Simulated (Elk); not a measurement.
GeSe under changes of volume

One of the cells (22.594 Å³/atom); the others are scaled copies at fixed shape and fractional positions:

```
Se Ge
1.0
     0.00000    2.82705    2.82705
     2.82705    0.00000    2.82705
     2.82705    2.82705    0.00000
Se Ge
1 1
Direct
  0.50000 0.50000 0.50000
  0.00000 0.00000 0.00000
```

Measurements of this composition are mostly on another form, of space group No. 62.

| Quantity | Value |
| --- | --- |
| Program | Elk 11.2.3 (patched build) |
| Functional | PBE |
| Potentials or basis | APW+lo converged |
| rgkmax | 10 |
| k mesh | 8 × 8 × 8 |
| Occupations | fermi-dirac, width 0.05 eV |
| Spin | no spin polarisation |

| volume (Å³/atom) | energy over the lowest point (meV/atom) | gap on the mesh (eV) |
| --- | --- | --- |
| 20.822 | 32.30 | 0.36 |
| 21.265 | 18.08 | 0.28 |
| 21.708 | 8.25 | 0.21 |
| 22.594 | 0.00 | 0.07 |
| 23.037 | 0.78 | 0.01 |
| 23.481 | ? | ? |

What does the run at 23.481 Å³/atom give?

Energy over the lowest point 4.38 meV/atom; gap on the mesh 0.05 eV.

Worked out: A Birch-Murnaghan fit of order 3 (a polynomial in V^(-2/3)) to the other rows has its minimum at 22.70 Å³/atom with B0 = V·E''(V) = 57 GPa and B' = 4.7. It gives 4.40 meV/atom at 23.481 Å³/atom, against the run's 4.38.

Energies are extrapolated to zero smearing.

Caveats: some core charge leaks from the spheres.

A mesh can miss the band edges. Spin-orbit coupling on Ge, Se is left out.

Run times: 6 timed runs behind this (PBE equation of state; inputs of 2 atoms) took 22 to 26 s of wall time each (median 23 s), on 4 threads of Arm Neoverse V2. Launch command: `OMP_NUM_THREADS=4 elk`. The hosts were shared with other jobs.
